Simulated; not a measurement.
Runs of the program on Be. The structure is hexagonal, space group P6_3/mmc (No. 194). The conventional cell has a = 2.285 Å, b = 2.285 Å, c = 3.584 Å, α = 90.00°, β = 90.00°, γ = 120.00°. Be (site symmetry -6m2) has 12 Be at 2.23 to 2.29 Å as nearest neighbours.

```tsv
task	level	potentials or basis	spin	cell	k mesh	cutoff (eV)	smearing	optics k mesh	broadening	scf lower state search	basis error allowed	other keys	gap on the mesh (eV)	pressure (GPa)	moment (μB)
optical spectrum	RPBE	all-electron LAPW, scalar-relativistic	collinear, antiferromagnetic start	volume scaled by 0.96	13 × 13 × 8	126	tetrahedron	19 × 19 × 12	0.15 eV	-	0.002 eV/atom	-	none	-	0.00
electron localisation function	PBEsol	all-electron PAW datasets made for the crystal	collinear, ferromagnetic start	as given	13 × 13 × 8	220	fermi-dirac 0.05 eV	-	-	-	-	-	none	-3.9	0.00
relaxation of cell and atoms	r2SCAN+D3(BJ)	all-electron LAPW, scalar-relativistic	off	relaxed from: atoms moved at random	13 × 13 × 8	-	gaussian 0.15 eV	-	-	standard	0.0005 eV/atom	scf.lower_state_search = standard	-	0.0	-
electron localisation function	r2SCAN+D3(BJ)	all-electron PAW datasets made for the crystal	collinear, ferromagnetic start	as given	-	220	gaussian 0.1 eV	-	-	-	-	-	none	(a)	0.00
```

**Question.** Estimate the missing entries.

**Answer.** (a) -6.1.

Caveats: the starting moments weren't kept (some runs); the dispersion damping was fitted for another functional or another form of the correction (some runs); local fields are left out (some runs); spectra need much finer meshes, so this one isn't converged (some runs); independent-particle spectra lack excitons (some runs); the intraband (Drude) part of a metal's response may be missing (some runs); pairwise dispersion overbinds metals, which lowers pressure and volume (some runs).

A gap of «none» marks a metal or a gap under the smearing width.

The runs don't all hold the same shells in valence.

Runs at the PBE level aren't shown here.

Time and hardware: 4 timed runs behind this (inputs of 2 atoms) took 4.9 to 33 s of wall time each, on one thread of AMD EPYC 7R43 (Zen 3) or Intel Xeon 6975P-C (Granite Rapids). Among them: r2SCAN+D3(BJ) cell relaxation, 33 s. Launch command: `dft run input.yaml --threads 1 --pin off --max-ram 2560MiB --backend cpu --events-out ev --progress --plain --runs-dir out`. The hosts were shared with other jobs. The program was a development build.
